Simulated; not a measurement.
**How MnRh answers to pressure**

```
Mn Rh
1.0
     2.77893    0.00000    0.00000
     0.00000    2.77893    0.00000
     0.00000    0.00000    3.56000
Mn Rh
1 1
Direct
  0.00000 0.00000 0.00000
  0.50000 0.50000 0.50000
```

The cell comes from COD entry 1538826, which wasn't checked; take it as a given geometry.

The magnetic state is the one reached from the start moments; no search over orders was made, so it needn't be the ground state.

Method: DFT, PBE, all-electron LAPW, scalar-relativistic.

Sampling and basis: a Γ-centred 13×13×10 k mesh, Fermi–Dirac smearing of 0.03 eV, basis error target 0.5 meV/atom, spin-polarised from start moments Mn1 4 μB.

The cell is scaled evenly with fractional coordinates held.

```tsv
V/V(cell)	P (GPa)	cell moment (μB)
0.9405	10.86	3.037
0.9700	5.14	3.211
1.0000	0.37	3.390
1.0300	-3.94	3.519
```

Problem. From the rows at 0.9700 and 1.0300, what is the bulk modulus at the cell's volume?

Solution. B = −ΔP/Δln V = −[(-3.94) − (5.14)]/0.06002 = 151.3 GPa.

In a magnetic metal the moment, and with it the modulus, depend on the k mesh by some per cent, and the slopes vary along the table.

Problem. How does the moment scale with volume?

Solution. dln M/dln V = ln(3.519/3.211)/0.06002 = 1.5: expansion raises it.

Problem. Predict the row at V/V(cell) = 1.0600. How far is a linear estimate of P off?

Solution. P = -7.72 GPa, moment 3.617 μB. The linear estimate P(cell) − B ln(V/V(cell)) = -8.45 GPa misses by 0.73 GPa, since the modulus falls on expansion.

Cost: 5 timed runs behind this (inputs of 2 atoms) took 96 s to 3.6 min of wall time each (median 2.2 min), on one thread of Intel Xeon Platinum 8559C (Emerald Rapids). Launch command: `dft run input.yaml --threads 1 --pin off --max-ram 3072MiB --backend cpu --events-out ev --progress --plain --runs-dir out`. The hosts were shared with other jobs. The program was a development build.
